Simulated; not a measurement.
# HgBr: tetragonal deformation path

Method: DFT r2SCAN, scalar-relativistic, plane waves, PAW. Settings: plane waves to 500 eV, k-mesh 10×10×10 (Γ-centred), Gaussian smearing 0.05 eV. Spin–orbit coupling is left out, which matters for the heavy elements here. No spin polarisation. Energies are free energies at this smearing, counted from the undisturbed cell; pressure is positive in compression.

Zero of the scan (as given, not relaxed at this level; it stands at 1.5 GPa, and it needn't be the usual structure):

```
Hg Br
1.0
    -2.33000    2.33000    5.56000
     2.33000   -2.33000    5.56000
     2.33000    2.33000   -5.56000
Hg Br
2 2
Direct
  0.10800 0.10800 0.00000
  0.89200 0.89200 0.00000
  0.35800 0.35800 0.00000
  0.64200 0.64200 0.00000
```

At fixed volume and fractional coordinates, lengths along (0.000, 0.000, 1.000) are scaled against those across it; ρ is that ratio over its starting value.

| ρ | ΔE (meV/atom) | pressure (GPa) | gap on the mesh (eV) |
| --- | --- | --- | --- |
| 0.800 | 852.2 | 22.9 | 2.98 |
| 0.850 | 429.2 | 14.3 | 3.38 |
| 0.920 | ? | 6.5 | ? |
| 0.960 | ? | 3.6 | ? |
| 1.000 | 0.0 | 1.5 | 1.80 |
| 1.050 | -15.3 | -0.2 | 1.24 |
| 1.100 | -6.9 | -1.3 | 0.75 |
| 1.200 | 40.3 | -2.1 | 0.00 |
| 1.300 | 91.6 | -1.8 | 0.00 |

Where the gap reads zero the k-mesh, chosen for the insulator, is on the coarse side.

Question: Give the withheld values.

Answer: ΔE (meV/atom) at ρ = 0.920: 123.9; gap on the mesh (eV) at ρ = 0.920: 2.78; ΔE (meV/atom) at ρ = 0.960: 41.5; gap on the mesh (eV) at ρ = 0.960: 2.29.

Run times: 9 of the runs behind this (r2SCAN single point; inputs of 4 atoms) took 50 to 77 s of wall time each (median 58 s), on one thread of Arm Neoverse V1. Launch command: `dft run input.yaml --threads 1 --pin off --max-ram 2560MiB --backend cpu --events-out ev --progress --plain --runs-dir out`. The hosts were shared, so the times are rough. The program was a development build.
